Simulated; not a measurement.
The cell is the one relaxed in the Materials Project (mp-30353), not relaxed further here; entries there can be hypothetical.

AgPt3: DFT, PBE, PAW with the program's default frozen-core files, scalar-relativistic.

```yaml
crystal:
  lattice:
    - [4.006844, 0.0, 0.0]
    - [0.0, 4.006844, 0.0]
    - [0.0, 0.0, 4.006844]
  atoms:
    - { symbol: Ag, position: [0.0, 0.0, 0.0] }
    - { symbol: Pt, position: [0.0, 0.5, 0.5] }
    - { symbol: Pt, position: [0.5, 0.5, 0.0] }
    - { symbol: Pt, position: [0.5, 0.0, 0.5] }
kpoints:
  mp_grid: { grid: [10, 10, 10] }
  band_path:
    path:
      - [0.0, 0.0, 0.0]
      - [0.0, 0.5, 0.0]
      - [0.5, 0.5, 0.0]
      - [0.0, 0.0, 0.0]
      - [0.5, 0.5, 0.5]
      - [0.0, 0.5, 0.0]
      - [0.5, 0.5, 0.5]
      - [0.5, 0.5, 0.0]
    npoints: 8
scf:
  occupations: { method: fermi_dirac, width: 0.05 }
hamiltonian:
  xc: pbe
  pseudopotentials: { kind: paw }
output:
  forces: true
  stress: true
  eigenvalues: true
  efg: { contact_densities: true }
  populations: true
  bader: true
  dos: { projected: true, de: 0.2, e_range: [-14, 8] }
```

Output:

```
Ag, Pt: output.efg is read without spin–orbit coupling, which moves field gradients at and beside such atoms by some per cent and up to a factor of two; PAW files take it under magnetization.noncollinear and magnetization.spin_orbit
Engine: dft
Pseudopotentials: kind: paw
Pseudopotential: Ag, paw, valence charge 19, recommended cutoff 420 eV (normal)
Pseudopotential: Pt, paw, valence charge 18, recommended cutoff 420 eV (normal)
Functional definition: PBE
  parameter kappa = 0.804
  parameter beta = 0.06672455060314922
  exchange = pbe_x(kappa = kappa, mu = beta*pi^2/3)
  correlation = pbe_c(beta = beta)
Crystal: 4 atoms, lattice volume = 64.329 Å³
Basis set: ecut = 420 eV, 1237 PW (Γ), exchange–correlation on 54×54×54 points (8 copies of the dense FFT grid, shifted against one another)
Bands: 44, of which v1, the nominal top of the filled ones, is band 37 counted from 1 (36 counted from 0)
Symmetry: 48 space group operations
Space group: Pm-3m (ITA 221), of the structure as read, at distance tolerance 4.0e-5 Å
k-points: 56 of 1000
Non-local potential: Ag, projectors of the file, l = 0: 3, l = 1: 2, l = 2: 2, l = 3: 1
Non-local potential: Pt, projectors of the file, l = 0: 3, l = 1: 2, l = 2: 2, l = 3: 1
PAW form: soft (Blöchl's): semilocal exchange-correlation on the pseudo side does not see the compensation charge
PAW one-centre angular grid: Ag, 590 points (default); XC on 64 Gauss nodes
PAW one-centre angular grid: Pt, 590 points (default); XC on 64 Gauss nodes
Initial density: superposition of atomic densities (neutral atoms: chi_scale 0, normalization atom), corrected by the library's trained network
Initial wavefunctions: pseudopotential atomic-orbital guess
Functional: x = pbe(κ = 0.804, μ = 0.2195149727645171), c = pbe(β = 0.06672455060314922)
SCF iter   1: F=—  HF=-45159.484894 eV  |F-HF|=—  |Δ(HF+E_count)|=         —  Δρ=3.72e-3  dr2=3.90e-3  ethr=1.77e-3  ⟨swp⟩=5.9  Hψ=8001  notcnv=0  defer=19
preconditioner: auto → Kerker (q_TF=auto, 2.786 Å⁻¹)  [metal: Δε(μ)=0.011 eV  Ē_g=9.000 eV  σ=0.050 eV  W_gap=0.06  n_scr=26 (ndim 8)  ℏωp=29.6 eV  f_vac=0.000  D(μ)=4.31/eV (n_scr^D=32)]
SCF iter   2: F=—  HF=-45159.488589 eV  |F-HF|=—  |Δ(HF+E_count)|=   3.70e-3  Δρ=2.00e-3  dr2=1.22e-3  ethr=5.34e-6  ⟨swp⟩=2.1  Hψ=3974  notcnv=0  defer=40
SCF iter   3: F=—  HF=-45159.488866 eV  |F-HF|=—  |Δ(HF+E_count)|=   2.77e-4  Δρ=2.35e-4  dr2=3.68e-5  ethr=1.68e-6  ⟨swp⟩=2.1  Hψ=3340  notcnv=0  defer=40
SCF iter   4: F=—  HF=-45159.488832 eV  |F-HF|=—  |Δ(HF+E_count)|=   3.45e-5  Δρ=6.39e-5  dr2=5.27e-6  ethr=5.05e-8  ⟨swp⟩=2.4  Hψ=3895  notcnv=0  defer=40
SCF iter   5: F=—  HF=-45159.488831 eV  |F-HF|=—  |Δ(HF+E_count)|=   1.05e-6  Δρ=2.53e-5  dr2=3.86e-7  ethr=7.22e-9  ⟨swp⟩=2.2  Hψ=3177  notcnv=0  defer=40
SCF iter   6: F=-45159.488831 eV  HF=-45159.488831 eV  |F-HF|=2.60e-8  |Δ(HF+E_count)|=   5.63e-8  Δρ=8.08e-6  dr2=4.10e-8  ethr=1.37e-10  ⟨swp⟩=7.5  Hψ=9156  notcnv=0
SCF 1 converged in 6 iterations: F = -45159.488831 eV  dr2 = 4.10e-8
  greatest PAW one-centre occupation: 1.000 electrons in one spin orbital (limit 2), on the Ag atom at site 0 (counted from 0), in its partial waves of l = 0
NSCF: frozen V_eff on 57 k-points
SCF converged after 6 iterations
Free energy (F): -45159.488831 eV
Harris-Foulkes:  -45159.488831 eV  (|F-HF|=2.60e-8)
Internal energy: -45159.453765 eV  (E = F + TS)
E sigma→0 (E₀):  -45159.471298 eV
Entropy (-TS):   -0.035066 eV (-8.767 meV/atom)
Fermi energy:    20.527787 eV
--- Per-component energies (eV) ---
  E_band       = -678.875052
  E_kinetic    = 2437.931051
  E_local      = -6753.314944  (includes V_loc(G=0)·N_el)
  E_nonlocal   = 680.344427
  E_hartree    = 2687.075996
  E_xc         = -969.267196
  E_vxc        = -1142.150511  (∫ρ·V_xc dr)
  E_paw        = -32263.506946  (= ΣΔE_a)
  E_vpaw       = -1275.850005  (= ΣTr[D̂ρ^β])
  E_aug_tail   = 0.000947  (compensation charges beyond the density's cutoff)
  E_ewald      = -10978.717099
  E_smearing   = -0.035066  (= −TS)
  E_closure    = -0.000000  (closes the sum)
  Σ components = -45159.488831   (vs F -45159.488831, Δ=0.00e0)
--- Forces (eV/Å), atoms counted from 1 ---
  atom   1  Ag     0.00000000    -0.00000000    -0.00000000
  atom   2  Pt     0.00000000    -0.00000000     0.00000000
  atom   3  Pt     0.00000000     0.00000000    -0.00000000
  atom   4  Pt     0.00000000    -0.00000000     0.00000000
  max |Σ_I F_I| component: 3.36e-28 eV/Å
--- Stress (GPa, compression-positive) ---
       -1.066910      -0.000000      -0.000000
       -0.000000      -1.066910       0.000000
       -0.000000       0.000000      -1.066910
  P = ⅓ Tr σ = -1.0669 GPa (-10.669 kbar)
--- PAW observables at the nuclei: V_zz in 10²¹ V/m², potentials from the cell's mean, atoms counted from 1 ---
  atom   1  Ag V_zz =    +0.000000   η = 0.0000   by run symmetry: forbidden
            electrostatic potential = -7489.584397 V   contact ρ = 948405.172096 e/Å³
  atom   2  Pt V_zz =    +1.730479   η = 0.0000   by run symmetry: allowed
            electrostatic potential = -16125.497282 V   contact ρ = 12084445.477660 e/Å³
  atom   3  Pt V_zz =    +1.730479   η = 0.0000   by run symmetry: allowed
            electrostatic potential = -16125.497282 V   contact ρ = 12084445.477660 e/Å³
  atom   4  Pt V_zz =    +1.730479   η = 0.0000   by run symmetry: allowed
            electrostatic potential = -16125.497282 V   contact ρ = 12084445.477660 e/Å³
--- Band table (eV; the first three rows and the last of 56) ---
  k-point 0: bands = ["-77.4806", "-77.4564", "-77.4564", "-71.0433", "-34.5265", "-34.5265", "-34.5265", "-31.8389", "-31.8389", "-31.8389", "-31.6413", "-31.6413", "-31.6413", "-31.5796", "-31.5796", "-31.5796", "11.5394", "14.2241", "14.2241", "14.4298", "14.6177", "14.6177", "14.6177", "16.8561", "16.8561", "16.8561", "18.2997", "18.2997", "19.9067", "19.9067", "19.9067", "20.0756", "20.0756", "20.7594", "21.1593", "21.1593", "21.1593", "22.5899", "22.5899", "22.5899", "28.4248", "28.4248", "29.9076", "31.6930"]
  k-point 1: bands = ["-77.4800", "-77.4569", "-77.4564", "-71.0433", "-34.5263", "-34.5263", "-34.5263", "-31.8359", "-31.8359", "-31.8335", "-31.6422", "-31.6422", "-31.6415", "-31.5859", "-31.5820", "-31.5820", "11.6619", "14.2784", "14.3030", "14.5067", "14.6626", "14.6856", "14.6856", "16.7947", "16.9048", "16.9048", "18.2225", "18.3206", "19.6260", "19.6260", "19.8991", "19.9557", "20.0463", "20.6596", "20.7411", "20.7411", "21.1596", "21.9383", "23.2438", "23.2438", "28.3241", "28.7417", "30.1960", "31.6854"]
  k-point 2: bands = ["-77.4785", "-77.4584", "-77.4564", "-71.0433", "-34.5260", "-34.5260", "-34.5259", "-31.8274", "-31.8274", "-31.8178", "-31.6450", "-31.6450", "-31.6421", "-31.6041", "-31.5883", "-31.5883", "12.0215", "14.4135", "14.5239", "14.7334", "14.7941", "14.8875", "14.8875", "16.6197", "17.0398", "17.0398", "17.9997", "18.3818", "18.9345", "18.9345", "19.6131", "19.8801", "19.9458", "20.1730", "20.1730", "20.3952", "20.6138", "21.1603", "24.4149", "24.4149", "28.0708", "28.5646", "31.2860", "31.2860"]
  k-point 55: bands = ["-77.4644", "-77.4644", "-77.4644", "-71.0433", "-34.5286", "-34.5286", "-34.5286", "-31.9582", "-31.7624", "-31.7624", "-31.7624", "-31.6409", "-31.6409", "-31.5545", "-31.5545", "-31.5545", "13.9755", "13.9755", "13.9755", "14.5537", "16.3122", "16.3122", "16.7550", "16.7550", "16.7550", "17.2645", "17.2645", "17.2645", "19.6944", "19.6944", "19.6944", "19.9529", "19.9529", "20.4545", "20.4701", "20.4701", "20.4701", "20.7694", "20.7694", "20.7694", "25.5150", "25.5150", "25.5150", "27.1841"]
--- Löwdin populations: 4 sites ---
  site symbol       q [e]
     0     Ag     18.5859
     1     Pt     17.9644
     2     Pt     17.9644
     3     Pt     17.9644
  spilling = 0.007136 (of n_electrons = 73.000000)
--- Bader charges: 4 sites ---
  site symbol  charge [e]  shift [e]
     0     Ag      0.3100     0.0001
     1     Pt     -0.1033     0.0000
     2     Pt     -0.1033     0.0000
     3     Pt     -0.1033     0.0000
  estimated error of the sums over rays = 3.4e-4 e
```

populations.tsv:

```
# site	symbol	l	j	q
# orbitals = lowdin
# n_electrons = 73.000000
# spilling = 0.007136
0	Ag	0_4S	-	1.991528
0	Ag	0_5S	-	0.823515
0	Ag	1_4P	-	5.998418
0	Ag	2_4D	-	9.772416
1	Pt	0_5S	-	1.986415
1	Pt	0_6S	-	0.978592
1	Pt	1_5P	-	5.997326
1	Pt	2_5D	-	9.002074
2	Pt	0_5S	-	1.986415
2	Pt	0_6S	-	0.978592
2	Pt	1_5P	-	5.997326
2	Pt	2_5D	-	9.002074
3	Pt	0_5S	-	1.986415
3	Pt	0_6S	-	0.978592
3	Pt	1_5P	-	5.997326
3	Pt	2_5D	-	9.002074
```

bader_charges.tsv:

```
# site	symbol	x_ang	y_ang	z_ang	partial_charge_e	electrons	volume_ang3	relative_density_drop	shared_charge_e	partial_wave_shift_e
# quadrature_error_electrons = 3.4e-4
0	Ag	0.0000	0.0000	0.0000	0.31000	46.69000	13.80	-	0.31000	0.00011
1	Pt	0.0000	2.0034	2.0034	-0.10333	78.10333	16.84	-	-0.10333	0.00004
2	Pt	2.0034	2.0034	0.0000	-0.10333	78.10333	16.84	-	-0.10333	0.00004
3	Pt	2.0034	0.0000	2.0034	-0.10333	78.10333	16.84	-	-0.10333	0.00004
```

Spin polarisation is left out, and whether a magnetic state lies lower isn't shown here.

The run behind this (4 atoms in its input) took 33 s on one thread (processor not recorded). The program was a development build.
